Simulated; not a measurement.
**CdS with a Cd vacancy — gradients around a point defect**

Defect: a Cd vacancy, cell charge -2, 53 atoms; a supercell of CdS (zinc blende type, F-43m) built from a structure deposited in the COD, with all atoms left at the host's positions.

```cif
data_Cd26S27
_symmetry_space_group_name_H-M 'F-43m'
_symmetry_Int_Tables_number 216
_cell_length_a 17.4990
_cell_length_b 17.4990
_cell_length_c 17.4990
_cell_angle_alpha 90.000
_cell_angle_beta 90.000
_cell_angle_gamma 90.000
loop_
_atom_site_label
_atom_site_type_symbol
_atom_site_symmetry_multiplicity
_atom_site_Wyckoff_symbol
_atom_site_fract_x
_atom_site_fract_y
_atom_site_fract_z
Cd1 Cd 48 h 0.1667 0.0000 0.1667
Cd4 Cd 16 e 0.3333 0.8333 0.1667
Cd8 Cd 16 e 0.6667 0.6667 0.3333
Cd14 Cd 24 f 0.5000 0.6667 0.5000
S27 S 16 e 0.0833 0.9167 0.0833
S28 S 24 g 0.2500 0.9167 0.2500
S32 S 48 h 0.5833 0.7500 0.4167
S40 S 16 e 0.4167 0.5833 0.4167
S53 S 4 c 0.7500 0.2500 0.7500
```

One atom of each set is listed; the run and its k-mesh use a cell of 53 atoms with edges of 12.37, 12.37, 12.37 Å.

The vacancy sits at fractional position (0.0000, 0.0000, 0.0000).

Computed with an electronic-structure code: DFT, PBE, plane waves and PAW, scalar-relativistic, 420 eV cutoff, Γ-centred 2×2×2 k-points, Fermi–Dirac smearing 0.01 eV, cell charge -2.

C_Q = eQV_zz/h, which is 24.18 MHz for Q = 1 b and V_zz = 10²¹ V/m²; η = (V_xx − V_yy)/V_zz.

Moments used: Q(33S) = -69.40 mb. A dash for C_Q marks nuclei without such a moment.

**Question.** List the sites by distance from the defect with their parameters.

**Answer.** The run is not spin-polarised.

| site | atoms alike | distance (Å) | V_zz (10²¹ V/m²) | η | C_Q (MHz) |
| --- | --- | --- | --- | --- | --- |
| S27 | 4 | 2.53 | -9.14 | 0.00 | 15.3 |
| Cd1 | 12 | 4.12 | -3.21 | 0.43 | – |
| S32 | 12 | 4.84 | 1.01 | 0.10 | -1.70 |
| Cd14 | 6 | 5.83 | -0.55 | 0.71 | – |
| S28 | 6 | 6.36 | -1.92 | 0.28 | 3.22 |
| Cd4 | 4 | 7.14 | 0.83 | 0.00 | – |
| S53 | 1 | 7.58 | 0.00 | – | 0 |

The nearest sites are listed, then the nearest (where missing) and the farthest of each element: 7 of 9 sites, with |V_zz| up to 0.66 on the others.

In the pure host every site is cubic and has no gradient, so all of these come from the defect and its images.

The defect repeats with the cell of 53 atoms, so it feels its images. S28, Cd4 and S53 lie about as near to a second image as to the first, so V_zz and η there (zeros too) aren't those beside a lone defect. A uniform background compensates the cell's charge. Without spin–orbit coupling (the program notes it for Cd) the gradients can shift by some per cent, and by up to a factor of two as the program warns. With a gap of 0.7 eV on this mesh, small gradients can still move by 0.1 × 10²¹ V/m² or more as the k-mesh gets denser. The neighbours have not yet relaxed around the defect (largest force 0.71 eV/Å), and relaxing can change the values around it severalfold.

Time and hardware: the run behind this (53 atoms in its input) took 38 s on 4 threads of Intel Xeon Platinum 8488C (Sapphire Rapids), with a peak memory of 6.5 GiB. Command: `dft run input.yaml --threads 4 --pin off --max-ram 8192MiB --backend cpu --events-out ev --progress --plain --runs-dir out`. The machine was shared with other jobs. The program was a development build.
